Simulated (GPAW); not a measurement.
# TiZn3 (Pm-3m) in GPAW: equation of state

How stiff is TiZn3 in PBE, and what volume does it want? The cell is scaled to several volumes.

All numbers are computed with GPAW 26.7.0; they aren't measurements. Logs are shortened: lines on timing, memory, paths and dates and some standing lists are left out, and cuts for length are marked. The log counts tension as positive stress, the text compression.

## (1) The crystal as given

The structure is cubic, space group Pm-3m (No. 221). The conventional cell has a = 3.881 Å, b = 3.881 Å, c = 3.881 Å, α = 90.00°, β = 90.00°, γ = 90.00°. Around Zn (site symmetry 4/mmm) lie 8 Zn at 2.74 Å and 4 Ti at 2.74 Å. Around Ti (site symmetry m-3m) lie 12 Zn at 2.74 Å.

The cell comes from a database or a generator and needn't be the stable form of this composition.

## (2) Equation of state, PBE

Input file run.py:

```python
from ase import Atoms
from ase.eos import EquationOfState
from ase.io import Trajectory
from ase.units import GPa
from gpaw import GPAW, PW

atoms = Atoms(['Zn', 'Zn', 'Zn', 'Ti'],
              cell=[[3.88083322, 0.0, 0.0],
                    [0.0, 3.88083322, 0.0],
                    [0.0, 0.0, 3.88083322]],
              scaled_positions=[[0.5, 0.0, 0.5],
                                [0.5, 0.5, 0.0],
                                [0.0, 0.5, 0.5],
                                [0.0, 0.0, 0.0]],
              pbc=True)

traj = Trajectory('eos.traj', 'w')
volumes, energies = [], []
for x in [0.94, 0.96, 0.98, 1.0, 1.02, 1.04, 1.06]:
    a = atoms.copy()
    a.set_cell(atoms.cell * x**(1 / 3), scale_atoms=True)
    calc = GPAW(mode=PW(600),
                xc='PBE',
                kpts={'size': (7, 7, 7), 'gamma': True},
                occupations={'name': 'fermi-dirac', 'width': 0.05},
                nbands=40,
                convergence={'density': 1e-05, 'energy': 1e-05},
                maxiter=150,
                txt=f'eos-{x:.2f}.txt')
    a.calc = calc
    energies.append(a.get_potential_energy(force_consistent=True))
    volumes.append(a.get_volume())
    p = -a.get_stress()[:3].mean() / GPa
    calc.write(f'eos-{x:.2f}.gpw')
    traj.write(a)
    print(f'{x:.2f} {volumes[-1]:10.4f} A^3 {energies[-1]:14.6f} eV {p:9.3f} GPa', flush=True)

v0, e0, B = EquationOfState(volumes, energies, eos='birchmurnaghan').fit()
print(f'V0 = {v0:.4f} A^3, E0 = {e0:.6f} eV, B0 = {B / GPa:.2f} GPa')
```

Potentials or basis: GPAW PAW data sets (gpaw-data 1.2.1), pw.

The run is started by

```
$ OMP_NUM_THREADS=1 python run.py
```

The program printed:

```text
__  _  _
 | _ |_)|_||  |
 |__||  | ||/\| - 26.7.0

Input parameters:
  mode=PW(ecut=600.0),
  convergence={'density': 1e-05, 'energy': 1e-05},
  kpts=MonkhorstPack(size=(7, 7, 7), gamma=True),
  maxiter=150,
  nbands=40,
  occupations=Occupations(name='fermi-dirac', width=0.05),
  xc=XC(name='PBE')

Diagonalizing LCAO Hamiltonian
Converting LCAO to pw mode
   .--------.
  /|        |
 * |        |
 |Zn        |
 | |  Zn    |
 | .--------.
 |/    Zn  /
 Ti-------*

Atoms  # Å, Bohr magnetons
|   | symbol |        x |        y |        z |    initial magnetic moments |
|---|--------|----------|----------|----------|-----------------------------|
| 0 |     Zn | 1.900805 | 0.000000 | 1.900805 | ( 0.0000,  0.0000,  0.0000) |
| 1 |     Zn | 1.900805 | 1.900805 | 0.000000 | ( 0.0000,  0.0000,  0.0000) |
| 2 |     Zn | 0.000000 | 1.900805 | 1.900805 | ( 0.0000,  0.0000,  0.0000) |
| 3 |     Ti | 0.000000 | 0.000000 | 0.000000 | ( 0.0000,  0.0000,  0.0000) |

Unit cell  # Å
| periodic |        x |        y |        z |  lengths |    angles |
|----------|----------|----------|----------|----------|-----------|
|      yes | 3.801610 | 0.000000 | 0.000000 | 3.801610 | 90.000000 |
|      yes | 0.000000 | 3.801610 | 0.000000 | 3.801610 | 90.000000 |
|      yes | 0.000000 | 0.000000 | 3.801610 | 3.801610 | 90.000000 |

Number of symmetries: 48
Symmetry operations  # r_c * U_cc + t_c -> r_c
|    | kind |            matrix            |
|----|------|------------------------------|
|  0 |  E   |  1, 0, 0,  0, 1, 0,  0, 0, 1 |
|  1 |  σ   |  1, 0, 0,  0, 1, 0,  0, 0,-1 |
|  2 |  σ   |  1, 0, 0,  0, 0, 1,  0, 1, 0 |
|  3 |  C4  |  1, 0, 0,  0, 0, 1,  0,-1, 0 |
|  4 |  C4  |  1, 0, 0,  0, 0,-1,  0, 1, 0 |
|  5 |  σ   |  1, 0, 0,  0, 0,-1,  0,-1, 0 |
|  6 |  σ   |  1, 0, 0,  0,-1, 0,  0, 0, 1 |
|  7 |  C2  |  1, 0, 0,  0,-1, 0,  0, 0,-1 |
|  8 |  σ   |  0, 1, 0,  1, 0, 0,  0, 0, 1 |
|  9 |  C2  |  0, 1, 0,  1, 0, 0,  0, 0,-1 |
| 10 |  C3  |  0, 1, 0,  0, 0, 1,  1, 0, 0 |
| 11 |  S6  |  0, 1, 0,  0, 0, 1, -1, 0, 0 |
| 12 |  S6  |  0, 1, 0,  0, 0,-1,  1, 0, 0 |
| 13 |  C3  |  0, 1, 0,  0, 0,-1, -1, 0, 0 |
| 14 |  C4  |  0, 1, 0, -1, 0, 0,  0, 0, 1 |
| 15 |  S4  |  0, 1, 0, -1, 0, 0,  0, 0,-1 |
| 16 |  C3  |  0, 0, 1,  1, 0, 0,  0, 1, 0 |
| 17 |  S6  |  0, 0, 1,  1, 0, 0,  0,-1, 0 |
| 18 |  σ   |  0, 0, 1,  0, 1, 0,  1, 0, 0 |
| 19 |  C4  |  0, 0, 1,  0, 1, 0, -1, 0, 0 |
| 20 |  C2  |  0, 0, 1,  0,-1, 0,  1, 0, 0 |
| 21 |  S4  |  0, 0, 1,  0,-1, 0, -1, 0, 0 |
| 22 |  S6  |  0, 0, 1, -1, 0, 0,  0, 1, 0 |
| 23 |  C3  |  0, 0, 1, -1, 0, 0,  0,-1, 0 |
| 24 |  S6  |  0, 0,-1,  1, 0, 0,  0, 1, 0 |
| 25 |  C3  |  0, 0,-1,  1, 0, 0,  0,-1, 0 |
| 26 |  C4  |  0, 0,-1,  0, 1, 0,  1, 0, 0 |
| 27 |  σ   |  0, 0,-1,  0, 1, 0, -1, 0, 0 |
| 28 |  S4  |  0, 0,-1,  0,-1, 0,  1, 0, 0 |
| 29 |  C2  |  0, 0,-1,  0,-1, 0, -1, 0, 0 |
| 30 |  C3  |  0, 0,-1, -1, 0, 0,  0, 1, 0 |
| 31 |  S6  |  0, 0,-1, -1, 0, 0,  0,-1, 0 |
| 32 |  C4  |  0,-1, 0,  1, 0, 0,  0, 0, 1 |
| 33 |  S4  |  0,-1, 0,  1, 0, 0,  0, 0,-1 |
| 34 |  S6  |  0,-1, 0,  0, 0, 1,  1, 0, 0 |
| 35 |  C3  |  0,-1, 0,  0, 0, 1, -1, 0, 0 |
| 36 |  C3  |  0,-1, 0,  0, 0,-1,  1, 0, 0 |
| 37 |  S6  |  0,-1, 0,  0, 0,-1, -1, 0, 0 |
| 38 |  σ   |  0,-1, 0, -1, 0, 0,  0, 0, 1 |
| 39 |  C2  |  0,-1, 0, -1, 0, 0,  0, 0,-1 |
| 40 |  σ   | -1, 0, 0,  0, 1, 0,  0, 0, 1 |
| 41 |  C2  | -1, 0, 0,  0, 1, 0,  0, 0,-1 |
| 42 |  C2  | -1, 0, 0,  0, 0, 1,  0, 1, 0 |
| 43 |  S4  | -1, 0, 0,  0, 0, 1,  0,-1, 0 |
| 44 |  S4  | -1, 0, 0,  0, 0,-1,  0, 1, 0 |
| 45 |  C2  | -1, 0, 0,  0, 0,-1,  0,-1, 0 |
| 46 |  C2  | -1, 0, 0,  0,-1, 0,  0, 0, 1 |
| 47 |  i   | -1, 0, 0,  0,-1, 0,  0, 0,-1 |

BZ-sampling:
  Number of BZ points: 343
  Number of IBZ points: 20

  Monkhorst-Pack size: [7, 7, 7]
  Monkhorst-Pack shift: [0, 0, 0]

K-points  # in reciprocal-cell coordinates
|     |                                coordinates |     weight |
|-----|--------------------------------------------|------------|
|   0 | (  0.00000000,   0.00000000,   0.00000000) | 0.00291545 |
|   1 | (  0.14285714,   0.00000000,   0.00000000) | 0.01749271 |
|   2 | (  0.14285714,   0.14285714,   0.00000000) | 0.03498542 |
|   3 | (  0.14285714,   0.14285714,   0.14285714) | 0.02332362 |
|   4 | (  0.28571429,   0.00000000,   0.00000000) | 0.01749271 |
|   5 | (  0.28571429,   0.14285714,   0.00000000) | 0.06997085 |
|   6 | (  0.28571429,   0.14285714,   0.14285714) | 0.06997085 |
|   7 | (  0.28571429,   0.28571429,   0.00000000) | 0.03498542 |
|   8 | (  0.28571429,   0.28571429,   0.14285714) | 0.06997085 |
|   9 | (  0.28571429,   0.28571429,   0.28571429) | 0.02332362 |
| ... |                                            |            |
|  19 | (  0.42857143,   0.42857143,   0.42857143) | 0.02332362 |

Plane wave coefficients: 1846
Cutoff: 600.0 eV

Spin-components: 1 (collinear spins)
Bands:           40
Projectors:      24
Spin-degeneracy: 2
Datatype:        complex128

Parallelization:
  kpt:    1
  domain: 1
  band:   1

Density:
  Valence electrons: 48.0
  Components: 1
  Grid points: [24 24 24]
  Charge: 0.0  # |e|

Potential:
  Grid points: [24 24 24]

species:
  Zn:
    name:    Zinc
    Z:       30.0
    valence: 12
    core:    18
    charge:  0.0  # [|e|]
    compensation charges:
      type: gauss
      rc: 0.37  # [Å]
      lmax: 2
    cutoffs:
      filter: 2.14  # [Å]
      core: 2.28  # [Å]
    projectors
    | kind |    occ | energy [eV] | rcut [Å] |
    |------|--------|-------------|----------|
    |   4s |  2.000 |      -5.977 |    1.286 |
    |   4p |  0.000 |      -1.117 |    1.270 |
    |   3d | 10.000 |     -10.142 |    1.180 |
    |    s |        |      21.234 |    1.286 |
    |    p |        |      26.095 |    1.270 |
    |    d |        |      17.070 |    1.180 |

    Using partial waves for Zn as LCAO basis

  Ti:
    name:    Titanium
    Z:       22.0
    valence: 12
    core:    10
    charge:  0.0  # [|e|]
    compensation charges:
      type: gauss
      rc: 0.38  # [Å]
      lmax: 2
    cutoffs:
      filter: 2.23  # [Å]
      core: 1.02  # [Å]
    projectors
    | kind |    occ | energy [eV] | rcut [Å] |
    |------|--------|-------------|----------|
    |   3s |  2.000 |     -62.623 |    1.270 |
    |   4s |  2.000 |      -4.466 |    1.270 |
    |   3p |  6.000 |     -38.862 |    1.058 |
    |   4p |  0.000 |      -1.466 |    1.058 |
    |   3d |  2.000 |      -4.258 |    1.058 |
    |    d |        |      22.953 |    1.058 |

    Using partial waves for Ti as LCAO basis

Reference energy: -169807.994240  # eV

eigensolver:
  PPCG
  Converge bands: occupied
  niter=2

density mixing:
  MSR1-Mixer
  Pratt-step length: 0.05
  Maximum mixing coefficient: 0.75
  Old densities: 10
  SVD Regularization: 0.005
  Good broyden scale: 1.0
  Trust region scale: 1.0
  Backstep threshold: 4.0
  History deletion threshold: 6.0
  Fourier metric: weight=20.0, sigma=0.015

occupation numbers:
  Fermi-Dirac:
    width: 0.0500  # eV

poisson solver:
  ecut: 4800.0  # eV

xc functional:
  name: PBE with 2 nearest neighbor stencil

convergence criteria:
- Maximum integral of absolute [dens]ity change: 1e-05 electrons / valence electron
- Maximum [total energy] change in last 3 cyles: 1e-05 eV / valence electron
- Maximum integral of absolute [eigenst]ate change: 4e-08 eV^2 / valence electron
maximum number of iterations: 150

SCF iterations
|iter     | |      energy | eigst |  dens |
|---------|-|-------------|-------|-------|
|iter:   1| |  -11.865021 | +0.34 |       |
|iter:   2| |  -11.548899 | -1.50 | -1.30 |
|iter:   3| |  -10.886228 | -1.34 | -1.36 |
|iter:   4| |  -10.842469 | -2.39 | -1.78 |
|iter:   5| |  -10.842221 | -3.14 | -2.04 |
|iter:   6| |  -10.845961 | -3.28 | -2.42 |
|iter:   7| |  -10.846498 | -3.70 | -3.00 |
|iter:   8| |  -10.846509 | -6.09 | -3.77 |
|iter:   9| |  -10.846510c| -6.07 | -3.99 |
|iter:  10| |  -10.846510c| -7.88c| -4.95 |
|iter:  11| |  -10.846510c| -9.09c| -5.49c|

Converged in 11 steps
Energy contributions relative to reference atoms: (reference = -169807.994240)

Energy contributions:
  Kinetic:           6.967153
  Coulomb:           0.508599
  Zero:             -0.121241
  External:          0.000000
  Xc:              -18.187238
  Entropy:          -0.027568
  Spinorbit:         0.000000
  ----------------------------
  Free energy:     -10.860294
  Extrapolated:    -10.846510

dipole moment: (-19.444304, -19.444304, -19.444304)  # |e|*Ang

Fermi level: 8.119
Eigenvalues  # (at kpt = [0.000, 0.000, 0.000])
| band index |      eig [eV] | occ [0-2] |
|------------|---------------|-----------|
|          0 |       -48.414 |     2.000 |
|        ... |               |           |
|         14 |         1.491 |     2.000 |
|         15 |         1.491 |     2.000 |
|         16 |         1.717 |     2.000 |
|         17 |         1.804 |     2.000 |
|         18 |         1.804 |     2.000 |
|         19 |         1.804 |     2.000 |
[... 8 lines left out ...]
|         28 |        14.182 |     0.000 |
|         29 |        14.305 |     0.000 |
|        ... |               |           |
|         39 |        23.454 |     0.000 |

No gap
No difference between direct/indirect transitions

Stress tensor  # eV/Ang^3
|         x |         y |         z |
|-----------|-----------|-----------|
| -0.070291 | -0.000000 |  0.000000 |
| -0.000000 | -0.070291 |  0.000000 |
|  0.000000 |  0.000000 | -0.070291 |

# Writing to eos-0.94.gpw (mode='')
```

It took 3 min on 1 thread of Intel Xeon Platinum 8488C (Sapphire Rapids), shared host; peak memory 0.33 GiB.

Results:

```yaml
Equilibrium_volume: 15.08 Å³/atom
Bulk_modulus: 100 GPa
Pressure_derivative_of_the_bulk_modulus: 4.6
```

Energy against volume, from the lowest point:
```csv
volume (Å³/atom),energy (meV/atom)
13.735,44.29
14.028,25.95
14.320,12.89
14.612,4.52
14.904,0.35
15.197,0.00
15.489,3.01
```
